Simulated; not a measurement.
Magnetic orders of InCo₃N

Computed with DFT PBE, scalar-relativistic, plane waves, PAW.

```yaml
crystal:
  lattice:
    - [3.82710, 0.00000, 0.00000]
    - [0.00000, 3.82710, 0.00000]
    - [0.00000, 0.00000, 3.82710]
  atoms:
    - { symbol: In, position: [0.00000, 0.00000, 0.00000] }
    - { symbol: Co, position: [0.50000, 0.50000, 0.00000] }
    - { symbol: Co, position: [0.50000, 0.00000, 0.50000] }
    - { symbol: Co, position: [0.00000, 0.50000, 0.50000] }
    - { symbol: N, position: [0.50000, 0.50000, 0.50000] }
```

- plane-wave cutoff: 420 eV
- Γ-centred k-mesh: 10×10×10
- occupation rule: Gaussian smearing, 0.1 eV
- list of starting moments (μB, in atom order): 0 3 3 3 0
- check for lower electronic states after the SCF: off

All runs keep this geometry, which isn't relaxed for the lowest state (largest force there 0.000 eV/Å, pressure 3.5 GPa; forces reach 0.16 eV/Å in another state) and needn't be a stable compound; relaxing each order can shift differences of a few meV. Signs run over the atoms with starting moments. A propagation vector, in units of the reciprocal vectors, doubles the cell, which takes an equally dense mesh. The large starts are 0 4.5 4.5 4.5 0 μB. The small starts are 0 0.5 0.5 0.5 0 μB. Site moments are spin moments in atom-centred spheres that scale with the neighbour distance. The states are those that the runs reached from these starts; a lower one can exist.

Q: Starts tried: no spin; ferromagnetic; large parallel starting moments; ferrimagnetic in the cell, signs ++-; antiferromagnetic, doubled cell, propagation vector (0, 0, 1/2); antiferromagnetic, doubled cell, propagation vector (0, 1/2, 1/2); antiferromagnetic, doubled cell, propagation vector (1/2, 1/2, 1/2); small parallel starting moments. Which state comes out lowest, and what are the moments?

A: The lowest state is ferromagnetic, reached from the start “ferromagnetic” and the start “large parallel starting moments” and the start “small parallel starting moments”, with site moments (μB) Co +0.90 (×3), N +0.11.

```csv
start,ends,energy above lowest (meV/atom),site moments (μB),gap on mesh (eV),P (GPa)
no spin,non-magnetic,40.4,none over 0.05,metal,0.5
ferromagnetic,ferromagnetic,0.00,"Co +0.90 (×3), N +0.11",metal,3.5
large parallel starting moments,ferromagnetic,0.00,"Co +0.90 (×3), N +0.11",metal,3.5
"ferrimagnetic in the cell, signs ++-",ferrimagnetic,29.4,"Co +0.60 (×2), Co -0.54",metal,1.8
"antiferromagnetic, doubled cell, propagation vector (0, 0, 1/2)",antiferromagnetic,27.6,"Co +0.67, Co +0.68 (×2), Co -0.67, Co -0.68 (×2)",metal,2.3
"antiferromagnetic, doubled cell, propagation vector (0, 1/2, 1/2)",antiferromagnetic,36.4,"Co +0.53 (×2), Co -0.53 (×2)",metal,1.3
"antiferromagnetic, doubled cell, propagation vector (1/2, 1/2, 1/2)",antiferromagnetic,29.0,"Co +0.56 (×3), Co -0.56 (×3)",metal,1.8
small parallel starting moments,ferromagnetic,0.00,"Co +0.90 (×3), N +0.11",metal,3.5
```

Cost: 8 runs of about 14 core-minutes in all, on Arm Neoverse V2 (shared hosts).